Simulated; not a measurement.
**Comparing deformations in GaAs**

These are results of an electronic-structure code, DFT r2SCAN, scalar-relativistic, plane waves, PAW, not measurements. Settings: plane waves to 500 eV, k-mesh 8×8×8 (Γ-centred), Gaussian smearing 0.05 eV. No spin polarisation. Energies are free energies at this smearing, counted from the undisturbed cell; pressure is positive in compression.

Reference structure (as given, not relaxed at this level; it stands at 0.5 GPa):

```yaml
crystal:
  lattice:
    - [0.00000, 2.82685, 2.82685]
    - [2.82685, 0.00000, 2.82685]
    - [2.82685, 2.82685, 0.00000]
  atoms:
    - { symbol: Ga, position: [0.00000, 0.00000, 0.00000] }
    - { symbol: As, position: [0.75000, 0.75000, 0.75000] }
```

The cell is strained by ε times a Voigt pattern (xx, yy, zz, yz, xz, xy; engineering shear) with fractional coordinates fixed. τ = (1/V0) dE/dε comes from the stress tensor. Of each scan, only the three points used here are listed.

```
            pattern        ε  τ (GPa)
 (0, 0, 0, 1, 0, 0)  -0.0187    -1.50
 (0, 0, 0, 1, 0, 0)   0.0000     0.00
 (0, 0, 0, 1, 0, 0)   0.0187     1.50
 (0, 0, 1, 0, 0, 0)  -0.0200    -2.95
 (0, 0, 1, 0, 0, 0)   0.0000    -0.50
 (0, 0, 1, 0, 0, 0)   0.0100     0.69
 (0, 0, 0, 0, 1, 0)  -0.0187    -1.50
 (0, 0, 0, 0, 1, 0)   0.0000     0.00
 (0, 0, 0, 0, 1, 0)   0.0187     1.50
(1, -1, 0, 0, 0, 0)  -0.0025    -0.34
(1, -1, 0, 0, 0, 0)   0.0000     0.00
(1, -1, 0, 0, 0, 0)   0.0025     0.34
```

Task: Which constants do the scans give, and which deformation costs least for the same size of strain tensor?

Result: The slope dτ/dε at zero (parabola through three points) is pᵀCp: (0, 0, 0, 1, 0, 0) gives C44 = 80 GPa; (0, 0, 1, 0, 0, 0) gives C11 = 120 GPa; (0, 0, 0, 0, 1, 0) gives C44 = 80 GPa; (1, -1, 0, 0, 0, 0) gives 2(C11 − C12) = 136 GPa. The size of the strain tensor, ε:ε, is ε² times 0.5, 1.0, 0.5, 2.0. Per unit of it the stiffnesses are 161, 120, 161, 68 GPa, so (1, -1, 0, 0, 0, 0) is the softest of these: at ε:ε = (1 %)² the quadratic term costs 0.48 meV/atom against 1.13 for the stiffest. These are clamped-ion values.

Task: What else follows for this cubic crystal?

Result: From the unrounded slopes C11 = 119.8 and C12 = 51.7 GPa, so B = (C11 + 2 C12)/3 = 74 GPa and the Poisson ratio for a pull along a cube edge is C12/(C11 + C12) = 0.30.

Task: How anisotropic is this cubic crystal?

Result: Zener's ratio 2 C44/(C11 − C12) = 2.36 with clamped ions; it is 1 for an isotropic solid.

Forces appear on the atoms along this scan, and letting them relax would lower the energy and soften the response.

Time and hardware: 30 of the runs behind this (r2SCAN single point; inputs of 2 atoms) took 7.4 to 51 s of wall time each (median 27 s), on one thread of various AMD EPYC and Intel Xeon processors (where recorded). Launch command of the longest: `dft run input.yaml --threads 1 --pin off --max-ram 2560MiB --backend cpu --events-out ev --progress --plain --runs-dir out`. Some hosts were shared, so the times are rough. The program was a development build.
